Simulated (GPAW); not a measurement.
The system is Al2O3.

```
Al O
1.0
     2.39880    1.38495    4.46271
    -2.39880    1.38495    4.46271
     0.00000   -2.76990    4.46271
Al O
4 6
Direct
  0.69320 0.69320 0.69320
  0.30680 0.30680 0.30680
  0.50000 0.50000 0.50000
  0.00000 0.00000 0.00000
  0.10797 0.39604 0.72036
  0.27964 0.89203 0.60396
  0.60396 0.27964 0.89203
  0.39604 0.72036 0.10797
  0.72036 0.10797 0.39604
  0.89203 0.60396 0.27964
```

Measurements of this composition are mostly on another form, of space group No. 167.

Base run:

```yaml
Program: GPAW 26.7.0
Functional: LDA
Potentials_or_basis: the program's PAW data sets (release 1.2.1) made for this functional
Cutoff: 800 eV
Basis: pw
k_mesh: 5 × 5 × 5
Occupations: fermi-dirac, width 0.05 eV
Spin: no spin polarisation
```

Its results: band gap on the k mesh 5.99 eV, indirect (least direct gap 6.01 eV); pressure -1.4 GPa; largest force 0.085 eV/Å.

Problem. The run is repeated on the same cell with these changes: functional from LDA to r2SCAN; potentials or basis from the program's PAW data sets (release 1.2.1) made for this functional to GPAW PAW data sets (gpaw-data 1.2.1). What comes out?

Solution. Band gap on the k mesh 6.98 eV, indirect (least direct gap 6.99 eV); pressure 3.0 GPa; largest force 0.100 eV/Å.

Caveats: the PAW data sets were made with another functional, which shifts forces and pressure a little (some runs).

Wall times with 10 atoms in the input: LDA band structure, 12 min; r2SCAN band structure, 37 min. They ran on one thread of Intel Xeon at 2.7 GHz. This isn't a like-for-like benchmark. The hosts were shared, so the times are rough.
